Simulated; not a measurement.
WN2:

```
W N
1.0
     1.44500    0.83427    5.46667
    -1.44500    0.83427    5.46667
     0.00000   -1.66854    5.46667
W N
1 2
Direct
  0.00000 0.00000 0.00000
  0.82300 0.82300 0.82300
  0.17700 0.17700 0.17700
```

* Program: an electronic-structure code
* Task: relaxation of cell and atoms
* Functional: PBEsol
* Dispersion: D3(BJ)
* Potentials or basis: built-in PAW
* Cutoff: 420 eV (not typed: the program's choice for these potentials)
* k mesh: 11 × 11 × 11
* Occupations: fermi-dirac, width 0.05 eV
* Spin: no spin polarisation

At the start: volume 13.18 Å³/atom.

Task: Where does the relaxation end?

Result: It ends after 16 steps and the volume is 11.81 Å³/atom (-10.4 %); space group R-3m (No. 166, to 0.05 Å).

The path:
| step | energy change (eV) | largest force (eV/Å) | volume (Å³) |
| --- | --- | --- | --- |
| 1 | 0.0000 | 0.2491 | 39.54 |
| 2 | -0.5761 | 1.1452 | 34.84 |
| 3 | -1.1274 | 1.9721 | 30.07 |
| 4 | -1.7118 | 2.5494 | 26.94 |
| 5 | -2.7525 | 2.5223 | 25.31 |
| 6 | -3.7891 | 2.1414 | 24.25 |
| 7 | -5.8598 | 3.1421 | 26.60 |
| 8 | -7.4004 | 0.9455 | 28.67 |
| 9 | -7.9333 | 1.1469 | 32.77 |
| 10 | -8.0269 | 0.3290 | 34.07 |
| 11 | -8.0400 | 0.0807 | 35.31 |
| 12 | -8.0400 | 0.0550 | 35.61 |
| 13 | -8.0401 | 0.0001 | 35.64 |
| 14 | -8.0400 | 0.0004 | 35.64 |
| 15 | -8.0411 | 0.0003 | 35.43 |
| 16 | -8.0404 | 0.0003 | 35.43 |

Final structure:
```
W N
1.0
     1.49151    0.86112    4.59794
    -1.49151    0.86112    4.59794
     0.00000   -1.72225    4.59794
W N
1 2
Direct
  0.00000 0.00000 0.00000
  0.74184 0.74184 0.74184
  0.25816 0.25816 0.25816
```

Caveat: the plane-wave basis is chosen anew once the cell has moved, so the energies of steps on either side of that aren't comparable; the pressure holds a Pulay correction of +0.6 GPa for the finite cutoff; the volume moved by -10 % from the deposited cell, more than functionals usually miss; the PAW data sets come from PBE, with cores solved anew for the run's functional, which leaves a small shift of forces and pressure.

Cost: a run of the PBEsol+D3(BJ) cell relaxation behind this (3 atoms in its input) took 66 s of wall time on one thread of Intel Xeon at 2.3 GHz, with a peak memory of 0.42 GiB. The command was `dft run input.yaml --threads 1 --pin off --max-ram 3584MiB --backend cpu --events-out ev --progress --plain --runs-dir out`. The host was shared, so the time is rough. The program was a development build.
